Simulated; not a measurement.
## ZrIr: pressure against volume per atom

Results calculated with an electronic-structure code, not measured. Periodic Kohn-Sham DFT of a crystal at fixed atoms; pressure and stress are positive in compression; the energy is the free energy less that of spherical unpolarised free atoms; site moments are those in the method's own spheres, positive along +z.

Cell of the first row (space group Pm-3m, No. 221):
```
ZrIr
1.0
      3.2732     0.0000     0.0000
      0.0000     3.2732     0.0000
      0.0000     0.0000     3.2732
Zr Ir
1 1
Direct
  0.50000 0.50000 0.50000
  0.00000 0.00000 0.00000
```

Settings of every row: method frozen-core PAW; functional PBE; relativity scalar; k mesh 12x12x12; filling fermi-dirac; smearing width 0.03 eV; wave cutoff 420 eV; paw set soft_2.

Atom start moment: 0 on all atoms.

Limits: no spin-orbit coupling on heavy atoms.

```csv
row,volume per atom (Å³),pressure (GPa)
1,17.534,5.761
2,17.899,1.531
3,18.264,?
4,18.629,-5.692
5,18.995,-8.76
```

Question: what pressure should row 3 give?

Worked fit of pressure. Take u = (V_r/V)^(2/3) − 1 with V_r = 18.264 Å³ an atom, which is twice the finite (Eulerian) strain; such expansions in the strain, on which the Birch-Murnaghan equation of state is built, carry the rest volume and the bulk modulus. The shown rows have u = 0.02757, 0.01355, -0.01311, -0.02582. Least squares give pressure = −2.274 + 270.648 × u + 753.8 × u² GPa; a straight line predicts inner rows, each left out in turn, worse (root mean square 0.31 against 0.0017 GPa). The rows lie off it by 0.000, -0.001, 0.001, 0.000. The pressure vanishes at u = 0.0082, or V = 18.04 Å³ an atom, and there the bulk modulus at fixed shape and fractions is B = −V dP/dV = (2/3)(1 + u) dP/du = 190 GPa. The withheld row has u = 0, so the fit gives −2.274 + 270.648 × (0) + 753.8 × (0)² = -2.274 GPa.

The calculation gave -2.274 GPa. The fit meets it to the printed digit.

Cost: 5 timed runs behind this (inputs of 2 atoms) took 8 to 26 s of wall time each (median 8.2 s), on one thread (processor not recorded). The program was a development build.
